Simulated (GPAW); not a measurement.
# ZrSe3 (P2_1/m) in GPAW: dielectric tensor with LDA

Aim: the dielectric tensor of ZrSe3 with LDA.

Program: GPAW 26.7.0. These are calculated values, not measurements. Logs are shortened: lines on timing, memory, paths and dates and some standing lists are left out, and cuts for length are marked. The log counts tension as positive stress, the text compression.

## 1. The crystal as given

It takes space group P2_1/m (No. 11, monoclinic). Conventional cell: a = 5.411 Å, b = 3.749 Å, c = 9.444 Å, α = 90.00°, β = 97.48°, γ = 90.00°. Around Zr (site symmetry m) lie 8 Se at 2.72 to 2.87 Å. Around Se (site symmetry m) lie 1 Se at 2.34 Å. Around Se (site symmetry m) lie 1 Se at 2.34 Å. Se (site symmetry m) has 4 Zr at 2.72 to 2.87 Å as nearest neighbours.

## 2. Dielectric tensor, LDA

run.py reads:

```python
import numpy as np
from ase import Atoms
from ase.dft.bandgap import bandgap
from ase.io import write
from gpaw import GPAW, PW
from gpaw.response.df import DielectricFunction

atoms = Atoms(['Zr', 'Zr', 'Se', 'Se', 'Se', 'Se', 'Se', 'Se'],
              cell=[[5.4109, 0.0, 0.0],
                    [0.0, 3.7488, 0.0],
                    [-1.2294209091, 0.0, 9.3636349901]],
              scaled_positions=[[0.715, 0.75, 0.344],
                                [0.285, 0.25, 0.656],
                                [0.112, 0.75, 0.831],
                                [0.888, 0.25, 0.169],
                                [0.544, 0.75, 0.826],
                                [0.456, 0.25, 0.174],
                                [0.238, 0.75, 0.446],
                                [0.762, 0.25, 0.554]],
              pbc=True)

calc = GPAW(mode=PW(450),
            xc='LDA',
            kpts={'size': (4, 5, 2), 'gamma': True},
            occupations={'name': 'fermi-dirac', 'width': 0.001},
            nbands=53,
            convergence={'density': 1e-06},
            maxiter=150,
            txt='gpaw.txt')
atoms.calc = calc
energy = atoms.get_potential_energy()
calc.write('gs.gpw')
write('result.traj', atoms)
print(f'Energy: {energy:.6f} eV')
print('Fermi level:', round(calc.get_fermi_level(), 4), 'eV')
print(f'Gap: {bandgap(calc)[0]:.4f} eV, direct: {bandgap(calc, direct=True)[0]:.4f} eV')

for size in [(3, 4, 2), (4, 6, 3)]:
    name = 'x'.join(str(n) for n in size)
    dense = calc.fixed_density(kpts={'size': size, 'gamma': True},
                               nbands=100, convergence={'bands': 94, 'eigenstates': 1e-7},
                               update_fermi_level=True, txt=f'dense-{name}.txt')
    dense.write(f'{name}.gpw', mode='all')
    df = DielectricFunction(f'{name}.gpw', frequencies=np.array([0.0]), hilbert=False, eta=0.001,
                            ecut=80, nbands=94, intraband=False, txt=f'df-{name}.txt')
    for xc in ['RPA', 'LR0.1', 'ALDA']:
        for direction in ['x', 'y', 'z', [0, 1, 1], [1, 0, 1], [1, 1, 0]]:
            e0, e = df.get_macroscopic_dielectric_constant(xc=xc, direction=direction)
            print(f'{name} {xc} {direction}: {e0:.4f} without, {e:.4f} with local fields')
```

Potentials or basis: the program's PAW data sets (release 1.2.1) made for this functional, pw.

Started as:

```bash
$ OMP_NUM_THREADS=1 python run.py
```

gpaw.txt:

```text
__  _  _
 | _ |_)|_||  |
 |__||  | ||/\| - 26.7.0

Input parameters:
  mode=PW(ecut=450.00000000000006),
  convergence={'density': 1e-06},
  kpts=MonkhorstPack(size=(4, 5, 2), gamma=True),
  maxiter=150,
  nbands=53,
  occupations=Occupations(name='fermi-dirac', width=0.001),
  xc=XC(name='LDA')

Diagonalizing LCAO Hamiltonian
Converting LCAO to pw mode

         Se   Se

          Zr
                 Se
           Se
                  Zr

              Se   Se

Atoms  # Å, Bohr magnetons
|   | symbol |         x |        y |        z |    initial magnetic moments |
|---|--------|-----------|----------|----------|-----------------------------|
| 0 |     Zr |  3.445873 | 2.811600 | 3.221090 | ( 0.0000,  0.0000,  0.0000) |
| 1 |     Zr |  0.735606 | 0.937200 | 6.142545 | ( 0.0000,  0.0000,  0.0000) |
| 2 |     Se | -0.415628 | 2.811600 | 7.781181 | ( 0.0000,  0.0000,  0.0000) |
| 3 |     Se |  4.597107 | 0.937200 | 1.582454 | ( 0.0000,  0.0000,  0.0000) |
| 4 |     Se |  1.928028 | 2.811600 | 7.734363 | ( 0.0000,  0.0000,  0.0000) |
| 5 |     Se |  2.253451 | 0.937200 | 1.629272 | ( 0.0000,  0.0000,  0.0000) |
| 6 |     Se |  0.739472 | 2.811600 | 4.176181 | ( 0.0000,  0.0000,  0.0000) |
| 7 |     Se |  3.442007 | 0.937200 | 5.187454 | ( 0.0000,  0.0000,  0.0000) |

Unit cell  # Å
| periodic |         x |        y |        z |  lengths |    angles |
|----------|-----------|----------|----------|----------|-----------|
|      yes |  5.410900 | 0.000000 | 0.000000 | 5.410900 | 90.000000 |
|      yes |  0.000000 | 3.748800 | 0.000000 | 3.748800 | 97.480000 |
|      yes | -1.229421 | 0.000000 | 9.363635 | 9.444000 | 90.000000 |

Number of symmetries: 2
Symmetry operations  # r_c * U_cc + t_c -> r_c
|   | kind |            matrix            |
|---|------|------------------------------|
| 0 |  E   |  1, 0, 0,  0, 1, 0,  0, 0, 1 |
| 1 |  i   | -1, 0, 0,  0,-1, 0,  0, 0,-1 |

BZ-sampling:
  Number of BZ points: 40
  Number of IBZ points: 22

  Monkhorst-Pack size: [4, 5, 2]
  Monkhorst-Pack shift: [0.125, 0.0, 0.25]

K-points  # in reciprocal-cell coordinates
|     |                                coordinates |     weight |
|-----|--------------------------------------------|------------|
|   0 | (  0.00000000,   0.00000000,   0.00000000) | 0.02500000 |
|   1 | (  0.00000000,   0.00000000,   0.50000000) | 0.02500000 |
|   2 | (  0.00000000,   0.20000000,   0.00000000) | 0.05000000 |
|   3 | (  0.00000000,   0.20000000,   0.50000000) | 0.05000000 |
|   4 | (  0.00000000,   0.40000000,   0.00000000) | 0.05000000 |
|   5 | (  0.00000000,   0.40000000,   0.50000000) | 0.05000000 |
|   6 | (  0.25000000,  -0.40000000,   0.00000000) | 0.05000000 |
|   7 | (  0.25000000,  -0.40000000,   0.50000000) | 0.05000000 |
|   8 | (  0.25000000,  -0.20000000,   0.00000000) | 0.05000000 |
|   9 | (  0.25000000,  -0.20000000,   0.50000000) | 0.05000000 |
| ... |                                            |            |
|  21 | (  0.50000000,   0.40000000,   0.50000000) | 0.05000000 |

Plane wave coefficients: 4142
Cutoff: 450.00000000000006 eV

Spin-components: 1 (collinear spins)
Bands:           53
Projectors:      42
Spin-degeneracy: 2
Datatype:        complex128

Parallelization:
  kpt:    1
  domain: 1
  band:   1

Density:
  Valence electrons: 60.0
  Components: 1
  Grid points: [27 20 48]
  Charge: 0.0  # |e|

Potential:
  Grid points: [27 20 48]

species:
  Zr:
    name:    Zirconium
    Z:       40.0
    valence: 12
    core:    28
    charge:  0.0  # [|e|]
    compensation charges:
      type: gauss
      rc: 0.40  # [Å]
      lmax: 2
    cutoffs:
      filter: 2.39  # [Å]
      core: 1.59  # [Å]
    projectors
    | kind |    occ | energy [eV] | rcut [Å] |
    |------|--------|-------------|----------|
    |   4s |  2.000 |     -54.491 |    1.323 |
    |   5s |  2.000 |      -4.587 |    1.323 |
    |   4p |  6.000 |     -32.510 |    1.334 |
    |   5p |  0.000 |      -1.548 |    1.334 |
    |   4d |  2.000 |      -3.736 |    1.244 |
    |    d |        |      23.475 |    1.244 |

    Using partial waves for Zr as LCAO basis

  Se:
    name:    Selenium
    Z:       34.0
    valence: 6
    core:    28
    charge:  0.0  # [|e|]
    compensation charges:
      type: gauss
      rc: 0.27  # [Å]
      lmax: 2
    cutoffs:
      filter: 1.77  # [Å]
      core: 2.67  # [Å]
    projectors
    | kind |    occ | energy [eV] | rcut [Å] |
    |------|--------|-------------|----------|
    |   4s |  2.000 |     -17.472 |    0.847 |
    |   4p |  4.000 |      -6.656 |    1.005 |
    |    s |        |       9.739 |    0.847 |
    |    p |        |      20.555 |    1.005 |
    |    d |        |       0.000 |    0.847 |

    Using partial waves for Se as LCAO basis

Reference energy: -591676.167234  # eV

eigensolver:
  PPCG
  Converge bands: occupied
  niter=2

density mixing:
  MSR1-Mixer
  Pratt-step length: 0.05
  Maximum mixing coefficient: 0.75
  Old densities: 10
  SVD Regularization: 0.005
  Good broyden scale: 1.0
  Trust region scale: 1.0
  Backstep threshold: 4.0
  History deletion threshold: 6.0
  Fourier metric: weight=20.0, sigma=0.015

occupation numbers:
  Fermi-Dirac:
    width: 0.0010  # eV

poisson solver:
  ecut: 3600.0000000000005  # eV

xc functional:
  name: None

convergence criteria:
- Maximum integral of absolute [dens]ity change: 1e-06 electrons / valence electron
- Maximum [total energy] change in last 3 cyles: 0.0005 eV / valence electron
- Maximum integral of absolute [eigenst]ate change: 4e-08 eV^2 / valence electron
maximum number of iterations: 150

SCF iterations
|iter     | |      energy | eigst |  dens |
|---------|-|-------------|-------|-------|
|iter:   1| |  -50.787051 | +0.12 |       |
|iter:   2| |  -50.737318 | -1.53 | -1.15 |
|iter:   3| |  -52.228444 | -1.19 | -1.19 |
|iter:   4| |  -50.119732 | -1.30 | -1.14 |
|iter:   5| |  -49.990523 | -2.47 | -1.54 |
|iter:   6| |  -49.981313 | -3.18 | -1.91 |
|iter:   7| |  -49.978633c| -3.87 | -2.54 |
|iter:   8| |  -49.978438c| -4.83 | -3.03 |
|iter:   9| |  -49.978437c| -5.98 | -3.46 |
|iter:  10| |  -49.978437c| -6.79 | -4.09 |
|iter:  11| |  -49.978437c| -7.59c| -4.49 |
|iter:  12| |  -49.978437c| -7.85c| -4.91 |
|iter:  13| |  -49.978437c| -8.26c| -5.52 |
|iter:  14| |  -49.978437c| -8.69c| -6.08c|

Converged in 14 steps
Energy contributions relative to reference atoms: (reference = -591676.167234)

Energy contributions:
  Kinetic:          53.993388
  Coulomb:         -56.298671
  Zero:              0.363768
  External:          0.000000
  Xc:              -48.036922
  Entropy:          -0.000000
  Spinorbit:         0.000000
  ----------------------------
  Free energy:     -49.978437
  Extrapolated:    -49.978437

dipole moment: (0.000095, 0.000085, 0.000213)  # |e|*Ang

Fermi level: 6.175
Eigenvalues  # (at kpt = [0.000, 0.000, 0.000])
| band index |      eig [eV] | occ [0-2] |
|------------|---------------|-----------|
|          0 |       -42.823 |     2.000 |
|        ... |               |           |
|         22 |         4.135 |     2.000 |
|         23 |         5.022 |     2.000 |
|         24 |         5.279 |     2.000 |
|         25 |         5.418 |     2.000 |
|         26 |         5.431 |     2.000 |
|         27 |         5.537 |     2.000 |
[... 8 lines left out ...]
|         36 |         9.612 |     0.000 |
|         37 |         9.647 |     0.000 |
|        ... |               |           |
|         52 |        16.114 |     0.000 |

Gap: 0.295 eV
Transition (v -> c):
  (s=0, k=0, n=29, [0.00, 0.00, 0.00]) -> (s=0, k=18, n=30, [0.50, 0.20, 0.00])
Direct/indirect transitions are different
Direct gap: 0.579 eV
Transition at: (s=0, k=1, n=29, [0.00, 0.00, 0.50])
# Writing to gs.gpw (mode='')
```

Run time: 22 min. Hardware: 1 thread of Arm Neoverse V2, shared host; peak memory 3.1 GiB.

What came out:

```
Free energy                             : -49.9784 eV
Band gap on the k mesh                  : 0.30 eV, indirect (least direct gap 0.58 eV)
Electronic dielectric tensor (diagonal) : 13.46, 15.12, 7.03
```

Electronic dielectric tensor:
```
13.46  0.00  0.01
 0.00 15.12  0.00
 0.01  0.00  7.03
```

Caveat: the gap is small at this level, which inflates the dielectric constant; the long-wavelength limit can be off by several per cent where d states take part; an odd mesh through Γ misses points on the zone boundary, where band edges often lie.
